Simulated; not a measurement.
# CrN (P-6m2): convergence with wavefunction cutoff

Aim: find how far wavefunction cutoff must go before the results for CrN settle, at PBEsol+U. This setting moves, with any that are tied to it; all else stays.

Everything below comes from runs of the program. Logs are shortened: lines on timing, memory, paths and dates and some standing lists are left out, and cuts for length are marked.

## 1. The structure

The structure is hexagonal, space group P-6m2 (No. 187). The conventional cell has a = 2.672 Å, b = 2.672 Å, c = 2.579 Å, α = 90.00°, β = 90.00°, γ = 120.00°. Cr (site symmetry -6m2) is surrounded by 6 N at 2.01 Å. N (site symmetry -6m2) is surrounded by 6 Cr at 2.01 Å.

The cell comes from a database or a generator and needn't be the stable form of this composition.

## 2. With wavefunction cutoff 200 eV

Contents of input.yaml:

```yaml
crystal:
  lattice:
    - [2.6717856673, 0.0, 0.0]
    - [-1.3358928337, 2.3138342614, 0.0]
    - [0.0, 0.0, 2.57894308]
  atoms:
    - { symbol: Cr, position: [0.6666666667, 0.3333333333, 0.5], spin: 3.0 }
    - { symbol: "N", position: [0.3333333333, 0.6666666667, 0.0] }
hamiltonian:
  xc: pbesol
  pseudopotentials: { kind: paw }
  hubbard: { sites: [{ species: Cr, l: d, u_eff: 8.0 }] }
magnetization:
  spin_polarized: true
kpoints:
  mp_grid: { grid: [10, 10, 9] }
scf:
  occupations: { method: methfessel_paxton, width: 0.05 }
output:
  forces: true
  stress: true
  eigenvalues: true
basis:
  ecutwfc: "200 eV"
```

Potentials or basis: built-in PAW.

The run is started by

```
dft run input.yaml --threads 2 --pin off --max-ram 5632MiB --backend cpu --events-out ev --progress --plain --runs-dir out
```

Wall time 17 s (2 threads of Arm Neoverse V2, shared host); peak memory 0.4 GiB.

What came out:

```yaml
Free_energy: -3711.4535 eV
Pressure: 63.1 GPa
Band_gap_on_the_k_mesh: none (metal or under the smearing width)
Net_moment: 3.00 μB per cell
Absolute_moment: 4.08 μB per cell
Site_moments: Cr +2.82; N -0.52 μB
```

## 3. With wavefunction cutoff 250 eV

Changes to input.yaml since step 2:

```diff
@@ -23,2 +23,2 @@
 basis:
-  ecutwfc: "200 eV"
+  ecutwfc: "250 eV"
```

Potentials or basis: built-in PAW.

The run is started by

```
dft run input.yaml --threads 2 --pin off --max-ram 5632MiB --backend cpu --events-out ev --progress --plain --runs-dir out
```

It took 23 s on 2 threads of Arm Neoverse V2, shared host; peak memory 0.43 GiB.

Results:

* Free energy: -3719.3460 eV
* Pressure: 67.2 GPa
* Band gap on the k mesh: none (metal or under the smearing width)
* Net moment: 3.00 μB per cell
* Absolute moment: 4.11 μB per cell
* Site moments: Cr +2.88; N -0.54 μB

## 4. With wavefunction cutoff 300 eV

Changes to input.yaml since step 3:

```diff
@@ -23,2 +23,2 @@
 basis:
-  ecutwfc: "250 eV"
+  ecutwfc: "300 eV"
```

The run is started by

```
dft run input.yaml --threads 2 --pin off --max-ram 5632MiB --backend cpu --events-out ev --progress --plain --runs-dir out
```

Run time: 28 s. Hardware: 2 threads of Arm Neoverse V2, shared host; peak memory 0.45 GiB.

What came out:

- Free energy: -3721.5210 eV
- Pressure: 79.4 GPa
- Band gap on the k mesh: none (metal or under the smearing width)
- Net moment: 3.00 μB per cell
- Absolute moment: 4.10 μB per cell
- Site moments: Cr +2.87; N -0.53 μB

## 5. With wavefunction cutoff 350 eV

Changes to input.yaml since step 4:

```diff
@@ -23,2 +23,2 @@
 basis:
-  ecutwfc: "300 eV"
+  ecutwfc: "350 eV"
```

The run is started by

```
dft run input.yaml --threads 2 --pin off --max-ram 5632MiB --backend cpu --events-out ev --progress --plain --runs-dir out
```

Wall time 34 s (2 threads of Arm Neoverse V2, shared host); peak memory 0.47 GiB.

What came out:

* Free energy: -3721.9988 eV
* Pressure: 79.1 GPa
* Band gap on the k mesh: none (metal or under the smearing width)
* Net moment: 3.00 μB per cell
* Absolute moment: 4.07 μB per cell
* Site moments: Cr +2.85; N -0.52 μB

## 6. With wavefunction cutoff 400 eV

Changes to input.yaml since step 5:

```diff
@@ -23,2 +23,2 @@
 basis:
-  ecutwfc: "350 eV"
+  ecutwfc: "400 eV"
```

Potentials or basis: built-in PAW.

The run is started by

```
dft run input.yaml --threads 2 --pin off --max-ram 5632MiB --backend cpu --events-out ev --progress --plain --runs-dir out
```

Run time: 40 s. Hardware: 2 threads of Arm Neoverse V2, shared host; peak memory 0.5 GiB.

The run converged. Its results:

```
Free energy            : -3722.0823 eV
Pressure               : 79.4 GPa
Band gap on the k mesh : none (metal or under the smearing width)
Net moment             : 3.00 μB per cell
Absolute moment        : 4.07 μB per cell
Site moments           : Cr +2.85; N -0.52 μB
```

## 7. With wavefunction cutoff 450 eV

Changes to input.yaml since step 6:

```diff
@@ -23,2 +23,2 @@
 basis:
-  ecutwfc: "400 eV"
+  ecutwfc: "450 eV"
```

The run is started by

```
dft run input.yaml --threads 2 --pin off --max-ram 5632MiB --backend cpu --events-out ev --progress --plain --runs-dir out
```

Wall time 49 s (2 threads of Arm Neoverse V2, shared host); peak memory 0.53 GiB.

It converged, with:

```yaml
Free_energy: -3722.0955 eV
Pressure: 79.3 GPa
Band_gap_on_the_k_mesh: none (metal or under the smearing width)
Net_moment: 3.00 μB per cell
Absolute_moment: 4.07 μB per cell
Site_moments: Cr +2.85; N -0.52 μB
```

## 8. With wavefunction cutoff 500 eV

Changes to input.yaml since step 7:

```diff
@@ -23,2 +23,2 @@
 basis:
-  ecutwfc: "450 eV"
+  ecutwfc: "500 eV"
```

The run is started by

```
dft run input.yaml --threads 2 --pin off --max-ram 5632MiB --backend cpu --events-out ev --progress --plain --runs-dir out
```

Run time: 53 s. Hardware: 2 threads of Arm Neoverse V2, shared host; peak memory 0.56 GiB.

The run converged. Its results:

- Free energy: -3722.0977 eV
- Pressure: 79.3 GPa
- Band gap on the k mesh: none (metal or under the smearing width)
- Net moment: 3.00 μB per cell
- Absolute moment: 4.07 μB per cell
- Site moments: Cr +2.85; N -0.52 μB

## 9. With wavefunction cutoff 600 eV

Changes to input.yaml since step 8:

```diff
@@ -23,2 +23,2 @@
 basis:
-  ecutwfc: "500 eV"
+  ecutwfc: "600 eV"
```

Potentials or basis: built-in PAW.

The run is started by

```
dft run input.yaml --threads 2 --pin off --max-ram 5632MiB --backend cpu --events-out ev --progress --plain --runs-dir out
```

It took 64 s on 2 threads of Arm Neoverse V2, shared host; peak memory 0.62 GiB.

It converged, with:

| Property | Result |
| --- | --- |
| Free energy | -3722.0991 eV |
| Pressure | 79.3 GPa |
| Band gap on the k mesh | none (metal or under the smearing width) |
| Net moment | 3.00 μB per cell |
| Absolute moment | 4.07 μB per cell |
| Site moments | Cr +2.85; N -0.52 μB |

## 10. With wavefunction cutoff 800 eV

Changes to input.yaml since step 9:

```diff
@@ -23,2 +23,2 @@
 basis:
-  ecutwfc: "600 eV"
+  ecutwfc: "800 eV"
```

Potentials or basis: built-in PAW.

The run is started by

```
dft run input.yaml --threads 2 --pin off --max-ram 5632MiB --backend cpu --events-out ev --progress --plain --runs-dir out
```

What it wrote:

```text
Warning: RAYON_NUM_THREADS=2 ignored (pool sized by the plan → 2); use --threads N
Cr: projections on atomic orbitals take those of the free atom [Ne] 3s2 3p6 3d5 4s1, of charge +0.00 (hamiltonian.pseudopotentials.projection_atoms); the dataset's partial waves leave at most 7.0e-7 of an orbital's norm unspanned inside its sphere
N: projections on atomic orbitals take those of the free atom [He] 2s2 2p3, of charge +0.00 (hamiltonian.pseudopotentials.projection_atoms); the dataset's partial waves leave at most 9.3e-9 of an orbital's norm unspanned inside its sphere
Engine: dft, aarch64-unknown-linux-gnu
Pseudopotentials: kind: paw
Pseudopotential: Cr, paw, valence charge 14, recommended cutoff 420 eV (normal), Cr.paw
Pseudopotential: N, paw, valence charge 5, recommended cutoff 420 eV (normal), N.paw
Functional definition: PBEsol
  exchange = pbesol_x
  correlation = pbesol_c
Crystal: 2 atoms, lattice volume = 15.943 Å³
Basis set: ecut = 800 eV, 827 PW (Γ), exchange–correlation on 50×50×48 points (8 copies of the dense FFT grid, shifted against one another)
Bands: 15, of which v1, the nominal top of the filled ones, is band 10 counted from 1 (9 counted from 0)
Symmetry: 12 space group operations
Space group: P-6m2 (ITA 187), of the structure as read, at distance tolerance 2.5e-5 Å
Magnetic group: BNS 187.209 (UNI 1439), of the structure as read, at distance tolerance 2.5e-5 Å
k-points: 70 of 900 (time reversal used)
Non-local potential: Cr, projectors of the file, l = 0: 3, l = 1: 2, l = 2: 3, l = 3: 1
Non-local potential: N, projectors of the file, l = 0: 2, l = 1: 2, l = 2: 1
PAW form: soft (Blöchl's): semilocal exchange-correlation on the pseudo side does not see the compensation charge
PAW frozen core: Cr, regenerated for the run's functional, and the local potential with it (the file was generated under x = pbe(κ = 0.804, μ = 0.2195149727645171), c = pbe(β = 0.06672455060314922))
PAW frozen core: N, regenerated for the run's functional, and the local potential with it (the file was generated under x = pbe(κ = 0.804, μ = 0.2195149727645171), c = pbe(β = 0.06672455060314922))
PAW one-centre angular grid: Cr, 590 points (default); XC on 64 Gauss nodes
PAW one-centre angular grid: N, 110 points (default); XC on 64 Gauss nodes
Initial density: superposition of atomic densities (chi_scale 0.1, normalization cell, long waves kept (reshape's long-wave potential 0.00 eV rms))
Starting moments: Σ|m| = 3 μB on 1 of 2 sites
Initial wavefunctions: pseudopotential atomic-orbital guess
Functional: x = pbesol(κ = 0.804, μ = 0.12345679012345678), c = pbesol(β = 0.046)
SCF iter   1: F=—  HF=-3721.755242 eV  |F-HF|=—  |Δ(HF+E_count)|=         —  Δρ=1.30e-1 (↑3.35e-2 ↓1.30e-1)  dr2=3.62e0  dr2_m=5.68e-1  M=3.000 μB ∫|m|=3.596 μB  β_m=1.00  ethr=3.10e-3  ⟨swp⟩=3.9  Hψ=8955  notcnv=0
preconditioner: auto → none  [metal: Δε(μ)=0.037 eV  Ē_g=14.173 eV  σ=0.050 eV  W_gap=0.40  n_scr=8 (ndim 8)  ℏωp=30.8 eV  f_vac=0.000  D(μ)=0.94/eV (n_scr^D=8)  sad-step TF]
SCF iter   2: F=—  HF=-3721.709151 eV  |F-HF|=—  |Δ(HF+E_count)|=   4.61e-2  Δρ=5.04e-2 (↑2.26e-2 ↓5.04e-2)  dr2=6.60e-1  dr2_m=8.32e-2  M=3.000 μB ∫|m|=3.880 μB  β_m=1.00  ethr=3.10e-3  ⟨swp⟩=2.8  Hψ=4693  notcnv=0  defer=112
SCF iter   3: F=—  HF=-3721.791709 eV  |F-HF|=—  |Δ(HF+E_count)|=   8.26e-2  Δρ=2.01e-2 (↑2.01e-2 ↓1.70e-2)  dr2=5.00e-2  dr2_m=2.26e-2  M=3.000 μB ∫|m|=4.031 μB  β_m=1.00  ethr=3.10e-3  ⟨swp⟩=2.0  Hψ=3076  notcnv=0  defer=113
SCF iter   4: F=—  HF=-3721.900945 eV  |F-HF|=—  |Δ(HF+E_count)|=         —  Δρ=4.51e-3 (↑4.51e-3 ↓3.43e-3)  dr2=2.46e-3  dr2_m=9.88e-4  M=3.000 μB ∫|m|=4.074 μB  β_m=1.00  ethr=2.63e-4  ⟨swp⟩=2.3  Hψ=4023  notcnv=0  defer=116
Mixer restart at iter 4: flushing history
SCF iter   5: F=—  HF=-3721.987695 eV  |F-HF|=—  |Δ(HF+E_count)|=   8.67e-2  Δρ=3.23e-3 (↑3.23e-3 ↓2.08e-3)  dr2=7.10e-4  dr2_m=5.00e-4  M=3.000 μB ∫|m|=4.096 μB  β_m=0.30  ethr=1.29e-5  ⟨swp⟩=2.2  Hψ=3956  notcnv=0  defer=115
Mixer restart at iter 5: flushing history
[... 62 lines left out ...]
SCF iter   4: F=—  HF=-3722.099688 eV  |F-HF|=—  |Δ(HF+E_count)|=   8.13e-7  S|Δr|=    0.00e0  Δρ=7.43e-5 (↑7.43e-5 ↓5.35e-5)  dr2=9.27e-8  dr2_m=5.26e-7  M=3.000 μB ∫|m|=4.069 μB  β_m=0.26  ethr=5.26e-10  ⟨swp⟩=2.5  Hψ=7962  notcnv=0
SCF iter   5: F=—  HF=-3722.099691 eV  |F-HF|=—  |Δ(HF+E_count)|=   2.99e-6  S|Δr|=    0.00e0  Δρ=4.10e-5 (↑4.10e-5 ↓3.77e-5)  dr2=4.00e-8  dr2_m=1.99e-7  M=3.000 μB ∫|m|=4.068 μB  β_m=0.58  ethr=4.88e-10  ⟨swp⟩=5.0  Hψ=8720  notcnv=0
SCF iter   6: F=-3722.099692 eV  HF=-3722.099692 eV  |F-HF|=3.36e-9  |Δ(HF+E_count)|=   1.43e-6  S|Δr|=    0.00e0  Δρ=5.71e-6 (↑5.71e-6 ↓5.62e-6)  dr2=9.84e-10  dr2_m=4.06e-9  M=3.000 μB ∫|m|=4.067 μB  ethr=2.10e-10  ⟨swp⟩=5.0  Hψ=8728  notcnv=0
SCF 6 converged in 6 iterations: F = -3722.099692 eV  dr2 = 9.84e-10
an SCF from another whole filling of 1 corrected shell (1 electron), with 8 of the crystal's symmetry operations given up (155 k-points in place of 70), reached no lower state that the run goes on to. This is no proof of a minimum. Whole fillings of corrected shells: 3 of 3 tried, 0 with no close
this state was not tested for a lower state beside it, because cold or Methfessel-Paxton smearing, or corrected tetrahedra, fill the levels in a way that the test cannot read (fill_not_monotonic; see scf.lower_state_search)
SCF converged after 18 iterations
Magnetization: 3.0000 μB (11.0000 up, 8.0000 down)
Absolute magnetization: 4.0667 μB (∫|ρ↑−ρ↓|, with the PAW one-centre terms)
Spin contamination: 0.3138 ħ² per cell (⟨S²⟩ above its minimum at these occupations)
Per-site moments (μB) at R_I (Å): [(2.846855859318163, 0.8293421398039329), (-0.5151630722112057, 0.8293421398039329)]
Free energy (F): -3722.099692 eV
Harris-Foulkes:  -3722.099692 eV  (|F-HF|=1.42e-9)
Internal energy: -3722.099566 eV  (E = F + TS)
E sigma→0 (E₀):  -3722.099660 eV
Entropy (-TS):   -0.000126 eV (-0.063 meV/atom)
Fermi energy:    19.111910 eV
--- Per-component energies (eV) ---
  E_band       = -105.309643
  E_kinetic    = 482.182231
  E_local      = -1322.882888  (includes V_loc(G=0)·N_el)
  E_nonlocal   = 134.027560
  E_hartree    = 565.904857
  E_xc         = -200.089630
  E_vxc        = -256.209726  (∫ρ·V_xc dr)
  E_hubbard    = 4.357998  (on-site DFT+U / exact-exchange correction)
  E_vhub       = -9.988861  (the Hubbard potential's part of the band-sum identity)
  E_paw        = -1294.594660  (= ΣΔE_a)
  E_vpaw       = -264.246816  (= ΣTr[D̂ρ^β])
  E_aug_tail   = -0.000023  (compensation charges beyond the density's cutoff)
  E_ewald      = -2091.193108
  E_core_change = 0.188098  (= ΣΔE_core)
  E_smearing   = -0.000126  (= −TS)
  E_closure    = -0.000000  (closes the sum)
  Σ components = -3722.099692   (vs F -3722.099692, Δ=0.00e0)
--- Forces (eV/Å), atoms counted from 1 ---
  atom   1  Cr     0.00000000    -0.00000000    -0.00000000
  atom   2  N     -0.00000000     0.00000000    -0.00000000
  max |Σ_I F_I| component: 2.17e-16 eV/Å
--- Stress (GPa, compression-positive) ---
       79.952827      -0.000000       0.000000
       -0.000000      79.952827      -0.000000
       -0.000000      -0.000000      78.015976
  P = ⅓ Tr σ = 79.3072 GPa (793.072 kbar)
--- Band table (eV; the first three rows and the last of 140) ---
  k-point 0 ↑: bands = ["-53.4742", "-24.8321", "-24.7101", "-24.7101", "1.4397", "10.7152", "12.2573", "12.2573", "17.9429", "18.4634", "18.4634", "21.3707", "21.3707", "25.2633", "34.7141"]
  k-point 1 ↑: bands = ["-53.4691", "-24.8986", "-24.7047", "-24.7047", "1.6874", "10.6822", "12.3779", "12.3779", "17.5405", "18.0065", "18.0065", "21.5591", "21.5591", "25.6592", "35.1602"]
  k-point 2 ↑: bands = ["-53.4676", "-25.0594", "-24.6911", "-24.6911", "2.3595", "10.3772", "12.7144", "12.7144", "16.9783", "17.0837", "17.0837", "21.7382", "21.7382", "26.5765", "35.2320"]
  k-point 69 ↓: bands = ["-49.8612", "-22.0309", "-21.5496", "-21.4332", "5.0220", "12.7406", "13.4875", "15.1386", "23.2822", "25.3884", "26.8877", "27.0677", "27.4480", "29.9649", "33.0997"]
Occupation matrices written to <dir>
```

It took 92 s on 2 threads of Arm Neoverse V2, shared host; peak memory 0.75 GiB.

What came out:

| Item | Value |
| --- | --- |
| Free energy | -3722.0997 eV |
| Pressure | 79.3 GPa |
| Band gap on the k mesh | none (metal or under the smearing width) |
| Net moment | 3.00 μB per cell |
| Absolute moment | 4.07 μB per cell |
| Site moments | Cr +2.85; N -0.52 μB |

## 11. Summary

```csv
wavefunction cutoff,"energy less the tightest run, at zero smearing (meV/atom)",pressure (GPa),absolute moment (μB),SCF cycles,CPU time (s),peak memory (GiB)
200 eV,5323.08,63.08,4.08,40,32,0.4
250 eV,1376.84,67.22,4.11,46,44,0.43
300 eV,289.41,79.41,4.10,45,54,0.45
350 eV,50.45,79.07,4.07,47,65,0.47
400 eV,8.68,79.39,4.07,48,78,0.5
450 eV,2.12,79.34,4.07,48,95,0.53
500 eV,0.97,79.32,4.07,48,100,0.56
600 eV,0.31,79.31,4.07,48,130,0.62
800 eV,0.00,79.31,4.07,48,180,0.75
```

Against the tightest run, the energy stays within 1 meV/atom from 500 eV on; the pressure stays within 0.1 GPa from 400 eV on; the absolute moment stays within 0.02 μB from 350 eV on. The tightest run that finished is the yardstick and may itself not be fully converged.

Caveats: the magnetic or orbital state may not be the lowest; the pressure on the cell as given is tens of GPa; a cell with one magnetic atom can't hold antiferromagnetic order, which such compounds often take; the PAW data sets come from PBE, with cores solved anew for the run's functional, which leaves a small shift of forces and pressure.
